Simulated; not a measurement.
# Ni: the effect of functional

Crystal: Ni.

```
Ni
1.0
     2.43159    0.00000    0.00000
    -1.21580    2.10582    0.00000
     0.00000    0.00000    4.04547
Ni
2
Cartesian
  1.2158 0.7019 3.0341
  0.0000 1.4039 1.0114
```

This isn't the form of Ni at room conditions, which is fcc.

The cell isn't the ideal one: volume scaled by 0.98.

Alike in all runs:

```yaml
Program: an electronic-structure code
Task: single point
Potentials_or_basis: all-electron LAPW, scalar-relativistic
Cutoff: 328 eV (chosen from the basis error)
Basis_error_allowed: 0.001 eV/atom
k_mesh: 12 × 12 × 7
Occupations: fermi-dirac, width 0.05 eV
Spin: collinear spin, ferromagnetic start
Starting_moments: "[1.0, 1.0] μB"
```

| functional | pressure (GPa) | moment (μB) |
| --- | --- | --- |
| LDA | -6.8 | 1.22 |
| PBEsol | ? | ? |
| r2SCAN | 4.0 | 1.46 |

Q: What does the run with functional PBEsol give?

A: Pressure 1.5 GPa; moment 1.28 μB.

Wall times with 2 atoms in the input: LDA single point, 20 s; PBEsol single point, 23 s; r2SCAN single point, 46 s. They ran on 2 threads of Arm Neoverse V1. Each time covers all that its run computed. The hosts were shared with other jobs. The program was a development build.
